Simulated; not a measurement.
# ZrSiO4: Gd on a Zr site

Level of theory: PBE, collinear spin, scalar-relativistic; plane waves to 420 eV (PAW set soft_2), k-mesh 2×2×2.

The relaxed host crystal (Kohn–Sham gap 4.59 eV over the whole zone):

```xyz
12
Lattice="-3.3388 3.3388 3.0117 3.3388 -3.3388 3.0117 3.3388 3.3388 -3.0117" Properties=species:S:1:pos:R:3 pbc="T T T"
Zr    0.0000    0.0000    0.0000
Zr    0.0000    3.3388    1.5059
Si    0.0000    0.0000    3.0117
Si    3.3388    0.0000    1.5059
O     3.3388    2.1117   -1.0862
O     4.5658    0.0000    0.4196
O     2.1117    0.0000    0.4196
O     0.0000    1.2271    1.9255
O     2.1117    3.3388    1.0862
O     3.3388    1.2271    2.5921
O     3.3388   -1.2271    2.5921
O     1.2271    0.0000    4.0980
```

Supercell of 36 atoms, rows of the matrix [[1,0,1],[0,-1,-1],[1,2,0]] times the cell vectors; Gd on a Zr site at (0.000, 0.000, 0.000) in fractions of the cell above. Atoms are relaxed at the host's cell; charged cells sit in a uniform background. The cell loses 1 of its 6 Zr, so this is a heavily doped crystal.

The defect was relaxed in the charges 0, -1. Distances from the Gd atom (Å), by shell of the perfect crystal:

| shell | perfect crystal | state A | state B |
| --- | --- | --- | --- |
| 4 O | 2.15 | 2.21 | 2.20 |
| 4 O | 2.28 | 2.40 | 2.42 |
| 2 Si | 3.01 | 3.06 | 3.04 |

| state | moment of the cell (μB) | moment on Gd (μB) | 4f electrons on Gd | gap of the cell on the mesh (eV) | carriers |
| --- | --- | --- | --- | --- | --- |
| A | 6.00 | 6.67 | 7.1 | 0.00 | in a band of the host or near its edge |
| B | 7.00 | 6.76 | 7.1 | 4.19 | none in the bands |

On this mesh the host's own supercell has a gap of 4.62 eV.

Q: Which state has which charge?

A: A has charge 0; B has charge -1.

Q: What do these numbers say about the valence and the carriers?

A: The moment on Gd matches Gd3+ (4f7) at charge -1. At charge 0 a carrier lies in a band of the host or at its edge (levels aligned by the semicore states), so it isn't shown to be bound to the defect (semilocal functionals spread carriers too far and can miss a bound one), and no level is taken from that state.

No formation energy is given for the neutral state, since the neutral cell holds a carrier in a band.

No transition between neighbouring charges can be given. Lowest charge for a Fermi level at mid gap: -1, at the conduction band bottom: -1 (among the charges 0, -1). With the Fermi level at the valence band top the state -1 costs 3.16 eV, and 0.86 eV with the Fermi level at mid gap, which lies 2.30 eV above the valence band top; atoms are taken from and to the elements' standard states.

Caveats: Gd without a U keeps its half-filled shell, but its 4f levels lie too near the Fermi level; open f or d shells may hold a state above the lowest; semilocal functionals make gaps too small, which shifts levels too; small supercell, so energies and levels can be off by tenths of an eV; the atoms kept the symmetry of the start, so a distorted state could lie lower.

Timing: 6 of the runs behind this took 4.2 to 66 s of wall time each (median 28 s), on 8 threads of Arm Neoverse V1. For example: PBE single point (36 atoms), 4.2 s; PBE cell relaxation (12 atoms), 19 s; PBE relaxation (2 runs, 36 atoms), 37 to 53 s each; PBE phonon run, 66 s. Launch command: `dft run input.yaml --threads 8 --pin off --max-ram 16384MiB --backend cpu --events-out ev --progress --plain --runs-dir out`. This isn't a like-for-like benchmark. The machines were shared, so the times are rough. The program was a development build.
